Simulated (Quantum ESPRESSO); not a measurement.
Crystal: NiPt.

```
Pt Ni
1.0
     2.70994    0.00000    0.00000
     0.00000    2.70994    0.00000
     0.00000    0.00000    3.57832
Pt Ni
1 1
Direct
  0.00000 0.00000 0.00000
  0.50000 0.50000 0.50000
```

The cell comes from a database or a generator and needn't be the stable form of this composition.

Base run:

- Program: Quantum ESPRESSO 7.5
- Functional: PBEsol
- Potentials or basis: GBRV 1.5 PBEsol
- Cutoff: 612 eV
- Density cutoff: 4898 eV
- k mesh: 8 × 8 × 7
- Occupations: fermi-dirac, width 0.05 eV
- Spin: collinear spin, ferromagnetic start
- Starting moments: [0.0, 1.0] μB
- Hubbard terms: Ni d U = 4 eV, Pt d U = 4 eV

Its results: band gap on the k mesh none (metal or under the smearing width); pressure 5.1 GPa; net moment 1.43 μB per cell; site moments Pt +0.31; Ni +1.19 μB.

Q: The run is repeated on the same cell with these changes: hubbard terms from Ni d U = 4 eV, Pt d U = 4 eV to none. What comes out?

A: Band gap on the k mesh none (metal or under the smearing width); pressure -5.9 GPa; net moment 1.11 μB per cell; site moments Pt +0.35; Ni +0.80 μB.

Caveats: the U is typed as a test and isn't derived for this compound (some runs).

Not every run made on this cell is shown here.

Wall times with 2 atoms in the input: PBEsol single point, 38 s; PBEsol+U single point, 38 s. They ran on 2 MPI ranks of AMD EPYC 7R43 (Zen 3). Launch command: `OMP_NUM_THREADS=1 mpirun -n 2 pw.x -nk 2 -in pw.in > pw.out`. The times give a sense of scale, and aren't a controlled comparison. The hosts were shared with other jobs.
